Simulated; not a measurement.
# ZrSnTe

Level of theory: DFT, r²SCAN, scalar-relativistic, no spin polarisation; plane waves to 500 eV with PAW datasets, 8×8×4 k-mesh, Gaussian smearing of 0.05 eV; PAW files: the program's generated set soft_2.

```yaml
crystal:
  lattice:
    - [4.09289, 0.00000, 0.00000]
    - [0.00000, 4.09289, 0.00000]
    - [0.00000, 0.00000, 8.79528]
  atoms:
    - { symbol: Sn, position: [0.00000, 0.00000, 0.00000] }
    - { symbol: Sn, position: [0.50000, 0.50000, 0.00000] }
    - { symbol: Te, position: [0.50000, 0.00000, 0.61992] }
    - { symbol: Te, position: [0.00000, 0.50000, 0.38008] }
    - { symbol: Zr, position: [0.50000, 0.00000, 0.26335] }
    - { symbol: Zr, position: [0.00000, 0.50000, 0.73665] }
```

The chain of runs began from a structure of the Materials Project database, expanded in volume; all values here are this work's own. Such entries can be computed or ordered models and not known phases.

Question: Which orbitals carry the states at the Fermi level, and how many states are there?

Answer: Within 0.1 eV of it: Zr 4d 74 %, Sn 5p 14 % (shares among the projected shells). The density of states at the Fermi level is about 0.5 states/eV per cell, averaged over 0.3 eV.

Density of states (tetrahedra, averaged over 0.3 eV; states/eV per cell of 6 atoms; energy in eV from the Fermi level):

```
E (eV)  DOS
 -5.80  2.8
 -5.50  5.5
 -5.20  2.7
 -4.90  2.1
 -4.60  2.8
 -4.30  2.7
 -4.00  2.9
 -3.70  4.3
 -3.40  5.8
 -3.10  5.6
 -2.80  4.7
 -2.50  3.4
 -2.20  3.8
 -1.90  4.8
 -1.60  4.7
 -1.30  3.5
 -1.00  2.2
 -0.70  1.3
 -0.40  1.4
 -0.10  0.8
  0.20  1.7
  0.50  2.3
  0.80  3.6
  1.10  5.3
  1.40  7.5
  1.70  9.1
  2.00  8.0
  2.30  3.8
  2.60  4.4
  2.90  5.8
  3.20  3.9
  3.50  4.6
  3.80  4.1
  4.10  3.7
  4.40  3.1
  4.70  4.3
  5.00  3.7
```

For elements this heavy, spin–orbit coupling would shift levels and gaps; it isn't included here.

Timing: the r2SCAN single point behind this (6 atoms in its input) needed 76 s of wall time on 4 threads of Arm Neoverse V1, with a peak memory of 1.4 GiB. Command: `dft run input.yaml --threads 4 --pin off --max-ram 7168MiB --backend cpu --events-out ev --progress --plain --runs-dir out`. The host was shared, and the program was a development build.
